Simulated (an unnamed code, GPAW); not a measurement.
# CsGeI$_{3}$ with GLLB-SC from a Python script

These are simulated results from GPAW 26.7.0, not measurements. The cell began as a database structure and was relaxed with r2SCAN in plane waves (unnamed code). It may be hypothetical. All runs are without spin polarisation.

Space group R3m (No. 160), trigonal; a = 8.458 Å, c = 10.967 Å in the conventional setting, 45.30 Å³ an atom. Cs is surrounded by 12 I at 4.23–4.45 Å; Ge is surrounded by 6 I at 2.74–3.40 Å; I is surrounded by 2 Ge at 2.74–3.40 Å and 4 Cs at 4.23–4.45 Å.

GLLB-SC is a model potential. Its fundamental gap is the Kohn-Sham gap plus a derivative discontinuity, which the script evaluates at the band edges among the listed k points. Its total energy isn't variational and serves nothing here.

run.py reads:

```python
import json
from ase import Atoms
from gpaw import GPAW, PW, FermiDirac

atoms = Atoms(['Cs', 'Ge', 'I', 'I', 'I'],
              cell=[[4.39613145, -4.22910004, 0.00011463], [4.39613145, 4.22910004, 0.00011463], [-0.32772925, 0.0, 6.09136501]],
              scaled_positions=[[0.906502776, 0.906502776, 0.595904606], [0.37095918, 0.37095918, 0.131447767], [0.412264724, 0.412264724, 0.580404715], [0.921996736, 0.412276584, 0.090121456], [0.412276584, 0.921996736, 0.090121456]],
              pbc=True)
calc = GPAW(mode=PW(400), xc='GLLBSC', kpts={'size': (4, 4, 4), 'gamma': True},
            occupations=FermiDirac(0.02), maxiter=100, legacy_gpaw=True, txt='gpaw.txt')
atoms.calc = calc
res = {'energy': atoms.get_potential_energy(force_consistent=True)}
res['electrons'] = calc.get_number_of_electrons()
res['k'] = calc.get_ibz_k_points().tolist()
res['levels'] = [calc.get_eigenvalues(kpt=i).tolist() for i in range(len(res['k']))]
points = [[0.0, 0.0, 0.0], [0.5, 0.5, -0.5], [0.53592, 0.500001, -0.464079], [0.499995, 0.464085, 0.464084], [0.499996, 6e-06, 4e-06], [0.482034, 9e-06, 0.482046], [0.517958, 0.482043, 3e-06], [0.499998, 0.500003, 2e-06]]
bands = calc.fixed_density(kpts=points, symmetry='off', nbands=round(res['electrons']) // 2 + 6, convergence={'bands': -2}, txt='bands.txt')
res['points'] = [bands.get_eigenvalues(kpt=i).tolist() for i in range(len(points))]
homo, lumo = bands.get_homo_lumo()
potential = calc.hamiltonian.xc.response.calculate_discontinuity_potential(homo, lumo)
res['discontinuity'] = bands.hamiltonian.xc.response.calculate_discontinuity(potential)
json.dump(res, open('results.json', 'w'))
print('free energy (eV):', round(res['energy'], 5))
```

Command: `python run.py`.

The log gpaw.txt, trimmed of paths, versions and times, then the last line on the terminal. An iter line gives the energy in eV and the logarithms of the changes of orbitals (plane waves alone) and density (c: converged):

```
___ ___ ___ _ _ _
 |   |   |_  | | | |

 | | | | | . | | | |

 |__ |  _|___|_____|  26.7.0
 |___|_|

Input parameters:
  kpts: {gamma: True,
         size: (4, 4, 4)}
  maxiter: 100
  mode: {ecut: 400.0,
         name: pw}
  occupations: {fixmagmom: False,
                name: fermi-dirac,
                width: 0.02}
  xc: GLLBSC

System changes: positions, numbers, cell, pbc, initial_charges, initial_magmoms

Initialize ...

species:
  Cs:
    name:    Caesium
    Z:       55.0
    valence: 9
    core:    46
    charge:  0.0  # [|e|]
    compensation charges:
      type: gauss
      rc: 0.33  # [Å]
      lmax: 2
    cutoffs:
      filter: 2.06  # [Å]
      core: 2.51  # [Å]
    projectors
    | kind |    occ | energy [eV] | rcut [Å] |

    |------|--------|-------------|----------|

    |   5s |  2.000 |     -26.300 |    1.164 |

    |   6s |  1.000 |      -2.756 |    1.164 |

    |   5p |  6.000 |     -13.212 |    1.058 |

    |    p |        |      13.999 |    1.058 |

    |    d |        |       0.000 |    1.058 |

    Using partial waves for Cs as LCAO basis

  Ge:
    name:    Germanium
    Z:       32.0
    valence: 4
    core:    28
    charge:  0.0  # [|e|]
    compensation charges:
      type: gauss
      rc: 0.32  # [Å]
      lmax: 2
    cutoffs:
      filter: 1.77  # [Å]
      core: 3.42  # [Å]
    projectors
    | kind |    occ | energy [eV] | rcut [Å] |

    |------|--------|-------------|----------|

    |   4s |  2.000 |     -13.001 |    1.005 |

    |   4p |  2.000 |      -5.408 |    1.005 |

    |    s |        |      14.211 |    1.005 |

    |    p |        |      21.803 |    1.005 |

    |    d |        |       0.000 |    1.005 |

    Using partial waves for Ge as LCAO basis

  I:
    name:    Iodine
    Z:       53.0
    valence: 7
    core:    46
    charge:  0.0  # [|e|]
    compensation charges:
      type: gauss
      rc: 0.37  # [Å]
      lmax: 2
    cutoffs:
      filter: 2.06  # [Å]
      core: 2.96  # [Å]
    projectors
    | kind |    occ | energy [eV] | rcut [Å] |

    |------|--------|-------------|----------|

    |   5s |  2.000 |     -20.049 |    1.164 |

    |   5p |  5.000 |     -10.166 |    1.164 |

    |    s |        |       7.162 |    1.164 |

    |    p |        |      17.045 |    1.164 |

    |    d |        |       0.000 |    1.164 |

    Using partial waves for I as LCAO basis

Reference energy: -849149.609418  # eV

Spin-paired calculation

Convergence criteria:
 Maximum [total energy] change in last 3 cyles: 0.0005 eV / valence electron
 Maximum integral of absolute [dens]ity change: 0.0001 electrons / valence electron
 Maximum integral of absolute [eigenst]ate change: 4e-08 eV^2 / valence electron
 Maximum number of scf [iter]ations: 100
 (Square brackets indicate name in SCF output, whereas a 'c' in
 the SCF output indicates the quantity has converged.)

Symmetries present (total): 2

  ( 1  0  0)  ( 0  1  0)
  ( 0  1  0)  ( 1  0  0)
  ( 0  0  1)  ( 0  0  1)

64 k-points: 4 x 4 x 4 Monkhorst-Pack grid + [1/8,1/8,1/8]
24 k-points in the irreducible part of the Brillouin zone
       k-points in crystal coordinates                weights
   0:     0.00000000    0.00000000    0.00000000          1/64
   1:     0.00000000    0.00000000    0.25000000          2/64
   2:     0.00000000    0.00000000    0.50000000          1/64
   3:     0.25000000   -0.25000000    0.00000000          2/64
   4:     0.25000000   -0.25000000    0.25000000          4/64
   5:     0.25000000   -0.25000000    0.50000000          2/64
   6:     0.25000000    0.00000000   -0.25000000          4/64
   7:     0.25000000    0.00000000    0.00000000          4/64
   8:     0.25000000    0.00000000    0.25000000          4/64
   9:     0.25000000    0.00000000    0.50000000          4/64
          ...
  23:     0.50000000    0.50000000    0.50000000          1/64

Wave functions: Plane wave expansion
  Cutoff energy: 400.000 eV
  Number of coefficients (min, max): 4091, 4128
  Pulay-stress correction: 0.000000 eV/Ang^3 (de/decut=0.000000)
  Using FFTW library
  ScaLapack parameters: grid=1x1, blocksize=None
  Wavefunction extrapolation:
    Improved wavefunction reuse through dual PAW basis

Occupation numbers: Fermi-Dirac:
  width: 0.0200  # eV

Eigensolver
   Davidson(niter=2)

Densities:
  Coarse grid: 30*30*30 grid
  Fine grid: 60*60*60 grid
  Total Charge: 0.000000

Density mixing:
  Method: separate
  Backend: msr1
  Linear mixing parameter: 0.05
  old densities: 10
  Width of damping distribution: 1.1
  Damping of long wavelength oscillations: 20

Hamiltonian:
  XC and Coulomb potentials evaluated on a 60*60*60 grid
  Using the GLLBSC Exchange-Correlation functional
  External potential:
    NoExternalPotential

XC parameters: GLLBSC functional being used consists of
  -----------------------------------------------------------------------
  | Weight | Module     | Description                                   |

  -----------------------------------------------------------------------
  |  1.000 | SCREENING  | GGA_X_PBE_SOL with 2 nearest neighbor stencil |

  |  1.000 | RESPONSE   | eps=0.0500 eV                                 |

  |  1.000 | XC         | GGA_C_PBE_SOL with 2 nearest neighbor stencil |

  -----------------------------------------------------------------------

Total number of cores used: 1

Number of atoms: 5
Number of atomic orbitals: 21
Number of bands in calculation: 21
Number of valence electrons: 34
Bands to converge: occupied

... initialized

Initializing position-dependent things.

Density initialized from atomic densities
Creating initial wave functions:
  21 bands from LCAO basis set
Positions:
   0 Cs     7.774915   -0.000000    3.630080    ( 0.0000,  0.0000,  0.0000)
   1 Ge     3.218491    0.000000    0.800781    ( 0.0000,  0.0000,  0.0000)
   2 I      3.434524   -0.000000    3.535551    ( 0.0000,  0.0000,  0.0000)
   3 I      5.836105   -2.155658    0.549116    ( 0.0000,  0.0000,  0.0000)
   4 I      5.836105    2.155658    0.549116    ( 0.0000,  0.0000,  0.0000)

Unit cell:
           periodic     x           y           z      points  spacing
  1. axis:    yes    4.396131   -4.229100    0.000115    30     0.2030
  2. axis:    yes    4.396131    4.229100    0.000115    30     0.2030
  3. axis:    yes   -0.327729    0.000000    6.091365    30     0.2030

  Lengths:   6.100103   6.100103   6.100175
  Angles:   92.217823  92.217823  87.781161

Effective grid spacing dv^(1/3) = 0.2032

iter:   1   -16.549768
iter:   2   -15.957976   -1.04  -1.22
iter:   3   -15.877927   -1.31  -1.15
iter:   4   -15.503156   -1.89  -1.27
iter:   5   -15.429735   -2.56  -1.62
iter:   6   -15.409435   -3.51  -1.75
iter:   7   -15.415262   -4.34  -1.77
iter:   8   -15.416146c  -4.44  -1.79
iter:   9   -15.413695c  -5.13  -1.83
iter:  10   -15.402814c  -4.17  -1.86
iter:  11   -15.401962c  -4.87  -2.08
iter:  12   -15.404756c  -4.03  -2.18
iter:  13   -15.406300c  -5.13  -3.31
iter:  14   -15.408778c  -5.90  -3.71
iter:  15   -15.409907c  -6.61  -4.09c
iter:  16   -15.411080c  -7.05  -4.27c
iter:  17   -15.410864c  -7.89c -4.60c

Converged after 17 iterations.

Energy contributions relative to reference atoms: (reference = -849149.609418)

Kinetic:       +149.033295
Potential:     -143.813751
External:        +0.000000
XC:             -23.093457
Entropy (-ST):   -0.000000
Local:           +2.463049
SIC:             +0.000000
--------------------------
Free energy:    -15.410864
Extrapolated:   -15.410864

GLLBSC response reference energy: 2.16108 eV (from HOMO)

Showing only first 2 kpts
 Kpt  Band  Eigenvalues  Occupancy
  0    15      0.60797    2.00000
  0    16      0.60802    2.00000
  0    17      5.70424    0.00000
  0    18      5.81299    0.00000

  1    15      0.54027    2.00000
  1    16      0.67033    2.00000
  1    17      5.46555    0.00000
  1    18      6.13876    0.00000

Fermi level: 2.55641

Gap: 1.225 eV
Transition (v -> c):
  (s=0, k=23, n=16, [0.50, 0.50, 0.50]) -> (s=0, k=23, n=17, [0.50, 0.50, 0.50])
No difference between direct/indirect transitions

free energy (eV): -15.41086
```

The gap in the log is over the mesh alone; results.json adds the listed points. GLLB-SC gives a gap of 1.74 eV (1.225 eV Kohn-Sham over the listed points plus 0.518 eV discontinuity). On the same cell, plane-wave PBE (unnamed code, 4×4×4 k points and the special points) gives a gap of 1.08 eV and r2SCAN a gap of 1.25 eV; on shared hosts these took about 30 and 67 core-seconds on the 5-atom cell. Spin-orbit coupling, left out in all these runs, can cut or reorder the gap by tenths of an eV, up to about 1 eV with Pb or Bi.

No spin-orbit coupling is included; it can move band edges with weight on the heavy atoms by tenths of an eV.
